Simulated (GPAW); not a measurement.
# B2W (P6/mmm) in GPAW: reference runs

Reference runs on B2W: the cell as given.

All numbers are computed with GPAW 26.7.0; they aren't measurements. Logs are shortened: lines on timing, memory, paths and dates and some standing lists are left out, and cuts for length are marked. The log counts tension as positive stress, the text compression.

**1. The crystal as given**

Symmetry: P6/mmm, No. 191, hexagonal system. Conventional cell: a = 3.020 Å, b = 3.020 Å, c = 3.050 Å, α = 90.00°, β = 90.00°, γ = 120.00°. W (site symmetry 6/mmm) has 12 B at 2.32 Å as nearest neighbours. B (site symmetry -6m2) has 3 B at 1.74 Å as nearest neighbours.

**2. Single point, PBE**

run.py

```python
from ase import Atoms
from ase.dft.bandgap import bandgap
from ase.io import write
from ase.units import Bohr, GPa
from gpaw import GPAW, PW
from gpaw.elf import elf_from_dft_calculation

atoms = Atoms(['W', 'B', 'B'],
              cell=[[3.02, 0.0, 0.0],
                    [-1.51, 2.6153967194, 0.0],
                    [0.0, 0.0, 3.05]],
              scaled_positions=[[0.0, 0.0, 0.0],
                                [0.6666666667, 0.3333333333, 0.5],
                                [0.3333333333, 0.6666666667, 0.5]],
              pbc=True)

calc = GPAW(mode=PW(800),
            xc='PBE',
            kpts={'size': (10, 10, 9), 'gamma': True},
            occupations={'name': 'fermi-dirac', 'width': 0.05},
            nbands=21,
            convergence={'density': 1e-05, 'energy': 1e-05},
            maxiter=150,
            txt='gpaw.txt')
atoms.calc = calc
energy = atoms.get_potential_energy()
forces = atoms.get_forces()
stress = atoms.get_stress()
calc.write('gs.gpw')
write('result.traj', atoms)
print(f'Energy: {energy:.6f} eV')
print('Forces (eV/A):')
print(forces.round(4))
print('Stress (GPa):', (stress / GPa).round(3))
print('Fermi level:', round(calc.get_fermi_level(), 4), 'eV')
print(f'Gap: {bandgap(calc)[0]:.4f} eV, direct: {bandgap(calc, direct=True)[0]:.4f} eV')

# fields on the real-space grid
write('density.cube', atoms, data=calc.get_pseudo_density() * Bohr**3)
write('potential.cube', atoms, data=calc.get_electrostatic_potential())
write('elf.cube', atoms, data=elf_from_dft_calculation(calc).data)
```

Potentials or basis: GPAW PAW data sets (gpaw-data 1.2.1), pw.

Launch:

```console
> OMP_NUM_THREADS=1 python run.py
```

gpaw.txt:

```text
__  _  _
 | _ |_)|_||  |
 |__||  | ||/\| - 26.7.0

Input parameters:
  mode=PW(ecut=800.0),
  convergence={'density': 1e-05, 'energy': 1e-05},
  kpts=MonkhorstPack(size=(10, 10, 9), gamma=True),
  maxiter=150,
  nbands=21,
  occupations=Occupations(name='fermi-dirac', width=0.05),
  xc=XC(name='PBE')

Diagonalizing LCAO Hamiltonian
Converting LCAO to pw mode

         B
            B

       W

Atoms  # Å, Bohr magnetons
|   | symbol |         x |        y |        z |    initial magnetic moments |
|---|--------|-----------|----------|----------|-----------------------------|
| 0 |      W |  0.000000 | 0.000000 | 0.000000 | ( 0.0000,  0.0000,  0.0000) |
| 1 |      B |  1.510000 | 0.871799 | 1.525000 | ( 0.0000,  0.0000,  0.0000) |
| 2 |      B | -0.000000 | 1.743598 | 1.525000 | ( 0.0000,  0.0000,  0.0000) |

Unit cell  # Å
| periodic |         x |        y |        z |  lengths |     angles |
|----------|-----------|----------|----------|----------|------------|
|      yes |  3.020000 | 0.000000 | 0.000000 | 3.020000 |  90.000000 |
|      yes | -1.510000 | 2.615397 | 0.000000 | 3.020000 |  90.000000 |
|      yes |  0.000000 | 0.000000 | 3.050000 | 3.050000 | 120.000000 |

Number of symmetries: 24
Symmetry operations  # r_c * U_cc + t_c -> r_c
|    | kind |            matrix            |
|----|------|------------------------------|
|  0 |  σ   |  1, 1, 0,  0,-1, 0,  0, 0, 1 |
|  1 |  C2  |  1, 1, 0,  0,-1, 0,  0, 0,-1 |
|  2 |  C6  |  1, 1, 0, -1, 0, 0,  0, 0, 1 |
|  3 |  S6  |  1, 1, 0, -1, 0, 0,  0, 0,-1 |
|  4 |  E   |  1, 0, 0,  0, 1, 0,  0, 0, 1 |
|  5 |  σ   |  1, 0, 0,  0, 1, 0,  0, 0,-1 |
|  6 |  σ   |  1, 0, 0, -1,-1, 0,  0, 0, 1 |
|  7 |  C2  |  1, 0, 0, -1,-1, 0,  0, 0,-1 |
|  8 |  σ   |  0, 1, 0,  1, 0, 0,  0, 0, 1 |
|  9 |  C2  |  0, 1, 0,  1, 0, 0,  0, 0,-1 |
| 10 |  C3  |  0, 1, 0, -1,-1, 0,  0, 0, 1 |
| 11 |  S3  |  0, 1, 0, -1,-1, 0,  0, 0,-1 |
| 12 |  C6  |  0,-1, 0,  1, 1, 0,  0, 0, 1 |
| 13 |  S6  |  0,-1, 0,  1, 1, 0,  0, 0,-1 |
| 14 |  σ   |  0,-1, 0, -1, 0, 0,  0, 0, 1 |
| 15 |  C2  |  0,-1, 0, -1, 0, 0,  0, 0,-1 |
| 16 |  σ   | -1, 0, 0,  1, 1, 0,  0, 0, 1 |
| 17 |  C2  | -1, 0, 0,  1, 1, 0,  0, 0,-1 |
| 18 |  C2  | -1, 0, 0,  0,-1, 0,  0, 0, 1 |
| 19 |  i   | -1, 0, 0,  0,-1, 0,  0, 0,-1 |
| 20 |  C3  | -1,-1, 0,  1, 0, 0,  0, 0, 1 |
| 21 |  S3  | -1,-1, 0,  1, 0, 0,  0, 0,-1 |
| 22 |  σ   | -1,-1, 0,  0, 1, 0,  0, 0, 1 |
| 23 |  C2  | -1,-1, 0,  0, 1, 0,  0, 0,-1 |

BZ-sampling:
  Number of BZ points: 900
  Number of IBZ points: 70

  Monkhorst-Pack size: [10, 10, 9]
  Monkhorst-Pack shift: [0.05, 0.05, 0.0]

K-points  # in reciprocal-cell coordinates
|     |                                coordinates |     weight |
|-----|--------------------------------------------|------------|
|   0 | (  0.00000000,   0.00000000,   0.00000000) | 0.00111111 |
|   1 | (  0.00000000,   0.00000000,   0.11111111) | 0.00222222 |
|   2 | (  0.00000000,   0.00000000,   0.22222222) | 0.00222222 |
|   3 | (  0.00000000,   0.00000000,   0.33333333) | 0.00222222 |
|   4 | (  0.00000000,   0.00000000,   0.44444444) | 0.00222222 |
|   5 | (  0.10000000,   0.00000000,   0.00000000) | 0.00666667 |
|   6 | (  0.10000000,   0.00000000,   0.11111111) | 0.01333333 |
|   7 | (  0.10000000,   0.00000000,   0.22222222) | 0.01333333 |
|   8 | (  0.10000000,   0.00000000,   0.33333333) | 0.01333333 |
|   9 | (  0.10000000,   0.00000000,   0.44444444) | 0.01333333 |
| ... |                                            |            |
|  69 | (  0.50000000,   0.50000000,   0.44444444) | 0.00666667 |

Plane wave coefficients: 1250
Cutoff: 800.0 eV

Spin-components: 1 (collinear spins)
Bands:           21
Projectors:      16
Spin-degeneracy: 2
Datatype:        complex128

Density:
  Valence electrons: 20.0
  Components: 1
  Grid points: [20 20 20]
  Charge: 0.0  # |e|

Potential:
  Grid points: [20 20 20]

species:
  W:
    name:    Tungsten
    Z:       74.0
    valence: 14
    core:    60
    charge:  0.0  # [|e|]
    compensation charges:
      type: gauss
      rc: 0.40  # [Å]
      lmax: 2
    cutoffs:
      filter: 2.36  # [Å]
      core: 3.02  # [Å]
    projectors
    | kind |    occ | energy [eV] | rcut [Å] |
    |------|--------|-------------|----------|
    |   5s |  2.000 |     -78.830 |    1.344 |
    |   6s |  2.000 |      -5.697 |    1.344 |
    |   5p |  6.000 |     -43.233 |    1.355 |
    |   6p |  0.000 |      -1.367 |    1.355 |
    |   5d |  4.000 |      -4.494 |    1.228 |
    |    d |        |      22.717 |    1.228 |

    Using partial waves for W as LCAO basis

  B:
    name:    Boron
    Z:       5.0
    valence: 3
    core:    2
    charge:  0.0  # [|e|]
    compensation charges:
      type: gauss
      rc: 0.20  # [Å]
      lmax: 2
    cutoffs:
      filter: 1.14  # [Å]
      core: 1.38  # [Å]
    projectors
    | kind |    occ | energy [eV] | rcut [Å] |
    |------|--------|-------------|----------|
    |   2s |  2.000 |      -9.443 |    0.635 |
    |   2p |  1.000 |      -3.606 |    0.635 |
    |    s |        |      17.768 |    0.635 |
    |    p |        |      23.605 |    0.635 |
    |    d |        |       0.000 |    0.635 |

    Using partial waves for B as LCAO basis

Reference energy: -440110.650790  # eV

eigensolver:
  PPCG
  Converge bands: occupied
  niter=2

density mixing:
  MSR1-Mixer
  Pratt-step length: 0.05
  Maximum mixing coefficient: 0.75
  Old densities: 10
  SVD Regularization: 0.005
  Good broyden scale: 1.0
  Trust region scale: 1.0
  Backstep threshold: 4.0
  History deletion threshold: 6.0
  Fourier metric: weight=20.0, sigma=0.015

occupation numbers:
  Fermi-Dirac:
    width: 0.0500  # eV

poisson solver:
  ecut: 6400.0  # eV

xc functional:
  name: PBE with 2 nearest neighbor stencil

convergence criteria:
- Maximum integral of absolute [dens]ity change: 1e-05 electrons / valence electron
- Maximum [total energy] change in last 3 cyles: 1e-05 eV / valence electron
- Maximum integral of absolute [eigenst]ate change: 4e-08 eV^2 / valence electron
maximum number of iterations: 150

SCF iterations
|iter     | |      energy | eigst |  dens |
|---------|-|-------------|-------|-------|
|iter:   1| |  -26.572593 | +0.21 |       |
|iter:   2| |  -26.076978 | -2.43 | -0.94 |
|iter:   3| |  -24.890332 | -1.47 | -1.01 |
|iter:   4| |  -24.907124 | -3.46 | -1.84 |
|iter:   5| |  -24.919022 | -3.64 | -2.10 |
|iter:   6| |  -24.919226 | -5.45 | -3.06 |
|iter:   7| |  -24.919250 | -6.38 | -3.57 |
|iter:   8| |  -24.919250c| -8.19c| -4.46 |
|iter:   9| |  -24.919250c| -8.30c| -5.00c|

Converged in 9 steps
Energy contributions relative to reference atoms: (reference = -440110.650790)

Energy contributions:
  Kinetic:          40.908962
  Coulomb:         -34.025371
  Zero:              0.003324
  External:          0.000000
  Xc:              -31.801438
  Entropy:          -0.009452
  Spinorbit:         0.000000
  ----------------------------
  Free energy:     -24.923976
  Extrapolated:    -24.919250

dipole moment: (-5.593874, -9.688875, -11.298885)  # |e|*Ang

Fermi level: 17.179
Eigenvalues  # (at kpt = [0.000, 0.000, 0.000])
| band index |      eig [eV] | occ [0-2] |
|------------|---------------|-----------|
|          0 |       -57.773 |     2.000 |
|          1 |       -22.381 |     2.000 |
|          2 |       -22.119 |     2.000 |
|          3 |       -22.119 |     2.000 |
|          4 |         0.413 |     2.000 |
|          5 |        10.893 |     2.000 |
[... 9 lines left out ...]
|         15 |        20.881 |     0.000 |
|         16 |        24.813 |     0.000 |
|        ... |               |           |
|         20 |        47.519 |     0.000 |

No gap
No difference between direct/indirect transitions

Forces  # eV/Ang
|        x |        y |       z |
|----------|----------|---------|
|  0.00000 | -0.00000 | 0.00000 |  # W    0
| -0.00000 |  0.00000 | 0.00000 |  # B    1
|  0.00000 | -0.00000 | 0.00000 |  # B    2

Stress tensor  # eV/Ang^3
|         x |         y |         z |
|-----------|-----------|-----------|
| -0.198643 | -0.000000 |  0.000000 |
| -0.000000 | -0.198643 |  0.000000 |
|  0.000000 |  0.000000 | -0.302505 |

# Writing to gs.gpw (mode='')
```

Wall time 22 s (1 thread of Arm Neoverse V2, shared host); peak memory 0.18 GiB.

Results:

- Free energy: -24.9240 eV
- Pressure: 37.4 GPa
- Band gap on the k mesh: none (metal or under the smearing width)

Caveat: the pressure on the cell as given is tens of GPa. The run has no spin-orbit coupling, so splittings on W are missing.
